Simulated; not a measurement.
# Li2Se with Fe replacing Li: gradients before and after relaxing the atoms

Start: a supercell of Li2Se (antifluorite type, Fm-3m) built from a computed structure from the Materials Project (it need not be an observed phase), with all atoms left at the host's positions.

```
CELL_PARAMETERS angstrom
0.00000 5.95209 5.95209
5.95209 0.00000 5.95209
5.95209 5.95209 0.00000
ATOMIC_POSITIONS crystal
Fe 0.37500 0.37500 0.37500
Li 0.37500 0.37500 0.87500
Li 0.37500 0.87500 0.37500
Li 0.37500 0.87500 0.87500
Li 0.87500 0.37500 0.37500
Li 0.87500 0.37500 0.87500
Li 0.87500 0.87500 0.37500
Li 0.87500 0.87500 0.87500
Li 0.12500 0.12500 0.12500
Li 0.12500 0.12500 0.62500
Li 0.12500 0.62500 0.12500
Li 0.12500 0.62500 0.62500
Li 0.62500 0.12500 0.12500
Li 0.62500 0.12500 0.62500
Li 0.62500 0.62500 0.12500
Li 0.62500 0.62500 0.62500
Se 0.00000 0.00000 0.00000
Se 0.00000 0.00000 0.50000
Se 0.00000 0.50000 0.00000
Se 0.00000 0.50000 0.50000
Se 0.50000 0.00000 0.00000
Se 0.50000 0.00000 0.50000
Se 0.50000 0.50000 0.00000
Se 0.50000 0.50000 0.50000
```

Atom numbers follow the list; atoms alike are taken as one site, whose name carries the number of the first.

Method: Kohn–Sham DFT, PBE, plane waves and PAW, scalar-relativistic, collinear spin, 420 eV cutoff, Γ-centred 3×3×3 k-points, Fermi–Dirac smearing 0.01 eV, cell charge +1. Start moments as typed (μB): 4 on each Fe, none on the rest.

The largest force at the start is 0.52 eV/Å. Relaxing the ions at fixed cell moves them by 0.067 Å at most (atom 2, Li) and 0.053 Å rms. End positions:

```
CELL_PARAMETERS angstrom
0.00000 5.95209 5.95209
5.95209 0.00000 5.95209
5.95209 5.95209 0.00000
ATOMIC_POSITIONS crystal
Fe 0.37500 0.37500 0.37500
Li 0.36939 0.36939 0.88061
Li 0.36939 0.88061 0.36939
Li 0.36939 0.88061 0.88061
Li 0.88061 0.36939 0.36939
Li 0.88061 0.36939 0.88061
Li 0.88061 0.88061 0.36939
Li 0.87500 0.87500 0.87500
Li 0.12500 0.12500 0.12500
Li 0.11965 0.11965 0.63035
Li 0.11965 0.63035 0.11965
Li 0.11965 0.63035 0.63035
Li 0.63035 0.11965 0.11965
Li 0.63035 0.11965 0.63035
Li 0.63035 0.63035 0.11965
Li 0.62500 0.62500 0.62500
Se 0.99993 0.99993 0.99993
Se 0.99993 0.99993 0.50020
Se 0.99993 0.50020 0.99993
Se 0.00899 0.49700 0.49700
Se 0.50020 0.99993 0.99993
Se 0.49700 0.00899 0.49700
Se 0.49700 0.49700 0.00899
Se 0.49700 0.49700 0.49700
```

| site | atom | moved (Å) | first shell before | first shell after | V_zz before (10²¹ V/m²) | η before |
| --- | --- | --- | --- | --- | --- | --- |
| Fe | 1 | 0.000 | 4 Se at 2.58 Å | 4 Se at 2.52 Å | 0.00 | – |
| Li2 | 2 | 0.067 | 4 Se at 2.58 Å | 4 Se at 2.54–2.64 Å; also 1 Li at 2.91 Å | -0.037 | 0.46 |
| Li10 | 10 | 0.064 | 4 Se at 2.58 Å | 4 Se at 2.54–2.60 Å | 0.041 | 0.53 |
| Se17 | 17 | 0.001 | 8 Li at 2.58 Å | 8 Li at 2.54–2.58 Å | -1.98 | 0.00 |
| Se20 | 20 | 0.062 | 1 Fe at 2.58 Å, 7 Li at 2.58 Å | 1 Fe at 2.52 Å, 7 Li at 2.60–2.64 Å | 10.34 | 0.00 |

**Question.** How do the gradients change?

**Answer.** 

```json
{"site": "Fe", "atom": "1", "V_zz after": "0.00", "η after": "–", "change of V_zz": "0.00"}
{"site": "Li2", "atom": "2", "V_zz after": "-0.040", "η after": "0.30", "change of V_zz": "0.00"}
{"site": "Li10", "atom": "10", "V_zz after": "0.040", "η after": "0.56", "change of V_zz": "0.00"}
{"site": "Se17", "atom": "17", "V_zz after": "-0.044", "η after": "0.00", "change of V_zz": "+1.94"}
{"site": "Se20", "atom": "20", "V_zz after": "8.19", "η after": "0.00", "change of V_zz": "-2.15"}
```

The largest change of V_zz is on Se20, from 10.34 to 8.19. In per cent, |V_zz| changes by -21 on Se (all sites that start above 2). Other sites without a gradient aren't listed.

The defect repeats with the cell of 24 atoms, so it feels its images: sites between two images don't show the values beside a lone defect, and zeros or small values of η there can come from the images' arrangement. A uniform background compensates the cell's charge. The defect cell has no gap above 0.1 eV on its mesh, so the values can hang on the smearing and the k-mesh.
Before: The neighbours have not yet relaxed around the defect (largest force 0.52 eV/Å), so a real crystal will differ.
After: The relaxation keeps the site symmetry -43m of the start, so the impurity can't leave its site; a distortion that would localise the partly filled state isn't explored.

Timing: of two timed runs behind this (inputs of 24 atoms), the shorter took 91 s of wall time and the longer 3.6 min, on one thread of Arm Neoverse V1. Launch command: `dft run input.yaml --threads 1 --pin off --max-ram 3072MiB --backend cpu --events-out ev --progress --plain --runs-dir out`. The machines were shared with other jobs. The program was a development build.
